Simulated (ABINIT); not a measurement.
NiH, 2 atoms in the cell. Symmetry: Fm-3m, No. 225, cubic system. The conventional cell has a = 3.677 Å, b = 3.677 Å, c = 3.677 Å, α = 90.00°, β = 90.00°, γ = 90.00°. Ni (site symmetry m-3m) has 6 H at 1.84 Å as nearest neighbours. Around H (site symmetry m-3m) lie 6 Ni at 1.84 Å. The cell comes from a database or a generator and needn't be the stable form of this composition.

* Program: ABINIT 10.8.3 (patched build)
* Task: single point
* Functional: PBE
* Potentials or basis: JTH PAW PBE v2.0
* Cutoff: 1116 eV
* k mesh: 12 × 12 × 12
* Occupations: fermi-dirac, width 0.05 eV
* Spin: collinear spin, ferromagnetic start
* Starting moments: [1.0, 0.0] μB
* Fine-grid cutoff: 1714.32 eV
* Exchange and correlation inside the PAW spheres: full angular mesh (pawxcdev 0, this build's default; the released program takes 1)

Potentials or basis: JTH PAW PBE v2.0.

Command:

```bash
$ python run.py
```

Hardware: 1 thread of Arm Neoverse V2, with other jobs on the host.

Problem. How long does it take, and how much memory?

Solution. It took 69 s on 1 thread of Arm Neoverse V2, with other jobs on the host, peak memory 0.16 GiB. Counts: scf iterations 14, mpi ranks 1, k points 72, bands 14, plane waves 1065.
